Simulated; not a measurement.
Crystal: YN.

```
CELL_PARAMETERS angstrom
0.00000 2.64799 2.64799
2.64799 0.00000 2.64799
2.64799 2.64799 0.00000
ATOMIC_POSITIONS crystal
Y 0.00000 0.00000 0.00000
N 0.25000 0.25000 0.25000
```

The cell comes from a database or a generator and needn't be the stable form of this composition.

Base run:

| Property | Result |
| --- | --- |
| Program | unnamed code |
| Functional | HSE06 |
| Potentials or basis | all-electron PAW datasets made for the crystal |
| Cutoff | 310 eV (chosen from the basis error) |
| k mesh | 6 × 6 × 6 |
| Occupations | fermi-dirac, width 0.05 eV |
| Spin | no spin polarisation |

Its results: band gap on the k mesh 3.02 eV, indirect (least direct gap 3.27 eV); pressure -2.8 GPa.

The run is repeated on the same cell with these changes: functional from HSE06 to PBE; cutoff from 310 eV (chosen from the basis error) to 280 eV (chosen from the basis error). What comes out?

Band gap on the k mesh 2.04 eV, indirect (least direct gap 2.23 eV); pressure -1.1 GPa.

HSE06 gives the wider gap, since exact exchange removes part of the self-interaction.

A k mesh can miss the band edges.

Wall-clock times with 2 atoms in the input: PBE single point, 4.2 s; HSE06 single point, 3.6 min. They ran on one thread of Arm Neoverse V1. This isn't a like-for-like benchmark. The hosts were shared with other jobs. The program was a development build.
